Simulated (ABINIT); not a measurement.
Crystal: CrB2.

```
CELL_PARAMETERS angstrom
2.97000 0.00000 0.00000
-1.48500 2.57210 0.00000
0.00000 0.00000 3.07000
ATOMIC_POSITIONS crystal
Cr 0.00000 0.00000 0.00000
B 0.66667 0.33333 0.50000
B 0.33333 0.66667 0.50000
```

Base run:

```yaml
Program: ABINIT 10.8.3 (patched build)
Functional: LDA
Potentials_or_basis: JTH PAW LDA v2.0
Cutoff: 626 eV
k_mesh: 8 × 8 × 7
Occupations: fermi-dirac, width 0.05 eV
Spin: collinear spin, ferromagnetic start
Starting_moments: "[3.0, 0.0, 0.0] μB"
```

Its results: band gap on the k mesh none (metal or under the smearing width); pressure -18.4 GPa; net moment 0.81 μB per cell; site moments Cr +0.78; B -0.01 μB.

Question: The run is repeated on the same cell with these changes: functional from LDA to PBE; potentials or basis from JTH PAW LDA v2.0 to JTH PAW PBE v2.0. What comes out?

Answer: Band gap on the k mesh none (metal or under the smearing width); pressure -4.7 GPa; net moment 1.19 μB per cell; site moments Cr +1.16; B -0.01 μB.

Caveats: a cell with one magnetic atom can't hold antiferromagnetic order, which such compounds often take; the atomic spheres overlap; so large a pressure means that the cell lies far from this level's equilibrium, or that cutoff or potentials fall short (some runs).

Wall times with 3 atoms in the input: LDA single point, 50 s; PBE single point, 62 s. They ran on one thread of Arm Neoverse V1. Launch command: `abinit run.abi > log 2>&1`. This isn't a like-for-like benchmark. The hosts were shared with other jobs, which can slow a run.
